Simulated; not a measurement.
**CdO: phonons with PBEsol**

Crystal: CdO.

```
Cd O
1.0
     0.00000   -2.34815   -2.34815
    -2.34815    0.00000   -2.34815
     2.34815    2.34815   -4.69630
Cd O
2 2
Direct
  0.39189 0.50041 0.54543
  0.10811 0.99959 0.95457
  0.72993 0.67824 0.78102
  0.27007 0.32176 0.21898
```

| Property | Result |
| --- | --- |
| Program | unnamed code |
| Task | phonons |
| Functional | PBEsol |
| Potentials or basis | built-in PAW |
| Cutoff | 420 eV (not typed: the program's choice for these potentials) |
| k mesh | 8 × 8 × 4 |
| Occupations | fermi-dirac, width 0.05 eV |
| Spin | no spin polarisation |

```
Band gap on the k mesh        : none (metal or under the smearing width)
Highest phonon frequency at Γ : 788 cm⁻¹
Most unstable mode            : 190i cm⁻¹
```

Levels at points of the mesh, in eV from the Fermi level:
```
              k point  band 22  band 23  band 24  band 25  band 26  band 27  band 28  band 29  band 30  band 31
   (0.00, 0.00, 0.00)    -2.40    -1.92    -1.40    -1.16    -0.30    -0.06     4.18     6.57    10.98    11.95
  (0.00, 0.00, -0.50)    -3.52    -1.98    -1.74    -0.48    -0.17     1.29     2.60     8.55    10.97    11.69
  (0.00, -0.50, 0.00)    -3.54    -3.22    -2.33    -1.67    -0.72     3.52     4.57     6.23     7.87     9.09
 (0.00, -0.50, -0.50)    -4.34    -2.67    -2.48    -1.01    -0.42     3.05     3.69     6.49     7.42     9.71
  (-0.50, 0.00, 0.00)    -3.61    -3.09    -2.71    -1.57    -0.71     3.78     4.74     6.98     7.52     8.37
 (-0.50, 0.00, -0.50)    -4.29    -3.12    -2.55    -0.67    -0.41     2.88     3.68     6.52     7.82    10.44
 (-0.50, -0.50, 0.00)    -4.00    -2.57    -2.15    -0.85    -0.09     2.88     3.62     6.39     8.01     9.96
(-0.50, -0.50, -0.50)    -3.53    -2.44    -2.22    -1.49    -0.54     3.83     3.93     6.68     7.88     9.16
```

Phonon frequencies in cm⁻¹ (negative: imaginary):
```csv
q point,frequencies
"(0.000, 0.000, 0.000)",-190 -114 0 0 0 59 135 207 240 309 421 788
```

Run time: 100 s on 2 threads of AMD EPYC 7R13 Processor (Zen 3), with other jobs on the host, peak memory 0.91 GiB.

Caveat: some modes are imaginary.
